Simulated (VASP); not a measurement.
**VASP 6.6.1 run: LiC**

INCAR

```
NELM = 96
GGA = PE
PREC = Accurate
NELMIN = 4
ENCUT = 520
ISMEAR = -1
NBANDS = 15
NSW = 0
LASPH = .TRUE.
SIGMA = 0.02
LREAL = .FALSE.
EDIFF = 1E-7
LWAVE = .FALSE.
IBRION = -1
ISIF = 2
LCHARG = .FALSE.
MAXMIX = 5
```

KPOINTS

```
KPOINTS created by Atomic Simulation Environment
0
Gamma
8 8 8
0 0 0
```

POSCAR

```
Li C
 1.0000000000000000
    -1.8054010563724154    2.4109782413416685    2.6788736832278564
     1.8054010563724154   -2.4109782413416685    2.6788736832278564
     1.8054010563724154    2.4109782413416685   -2.6788736832278564
 Li  C
   2   2
Cartesian
 -0.0000000000000001  2.4109782413416685  1.2791397470683636
  1.8054010563724159  0.0000000000000000  1.3997339361594934
  0.0000000000000001  4.1972660774787469 -0.0000000000000000
 -0.0000000000000000  0.6246904052045917  0.0000000000000000
```

The recommended PBE PAW datasets give the neutral cell 14 valence electrons.

Command

```
mpirun -np 1 vasp_std
```

Q: How does this run end, and what does it give?

A: It converged. Results: gap between bands v and c on the k mesh 3.32 eV; least direct gap on the k mesh 3.63 eV; pressure 1.3 GPa; largest force 0.78 eV/Å. Band v is the last that the valence electrons fill when counted band by band, and c is the next.

OSZICAR

```
N       E                     dE             d eps       ncg     rms          rms(c)
DAV:   1     0.432785014582E+02    0.43279E+02   -0.59326E+03  2858   0.912E+02
DAV:   2    -0.169366791670E+02   -0.60215E+02   -0.57028E+02  3678   0.201E+02
DAV:   3    -0.247499616435E+02   -0.78133E+01   -0.77566E+01  5563   0.460E+01
DAV:   4    -0.248563516244E+02   -0.10639E+00   -0.10638E+00  3336   0.821E+00
DAV:   5    -0.248580386545E+02   -0.16870E-02   -0.16870E-02  4299   0.800E-01    0.804E+00
DAV:   6    -0.224605814217E+02    0.23975E+01   -0.26389E+00  3326   0.951E+00    0.360E+00
DAV:   7    -0.222479070283E+02    0.21267E+00   -0.99032E-01  3802   0.589E+00    0.171E+00
DAV:   8    -0.222681396037E+02   -0.20233E-01   -0.12045E-01  3484   0.208E+00    0.423E-01
DAV:   9    -0.222611412211E+02    0.69984E-02   -0.17160E-02  3606   0.769E-01    0.143E-01
DAV:  10    -0.222620565356E+02   -0.91531E-03   -0.17987E-03  3539   0.261E-01    0.356E-02
DAV:  11    -0.222620743336E+02   -0.17798E-04   -0.10871E-04  4008   0.713E-02    0.185E-02
DAV:  12    -0.222621189421E+02   -0.44609E-04   -0.57554E-05  3388   0.400E-02    0.984E-03
DAV:  13    -0.222621374788E+02   -0.18537E-04   -0.27192E-05  3291   0.270E-02    0.397E-03
DAV:  14    -0.222621372236E+02    0.25519E-06   -0.56730E-07  3959   0.539E-03    0.191E-03
DAV:  15    -0.222621372930E+02   -0.69405E-07   -0.24550E-07  3538   0.293E-03
   1 F= -.22262137E+02 E0= -.22262137E+02  d E =-.372909E-14
```

On sound settings PBE gives a gap of 3.33 eV on its mesh and a pressure of 1.3 GPa for the intended cell.

Cost: the VASP run behind this (4 atoms in its input) needed 54 s of wall time on one MPI rank of Intel Xeon Platinum 8488C. The host was shared with other jobs, which can slow a run.
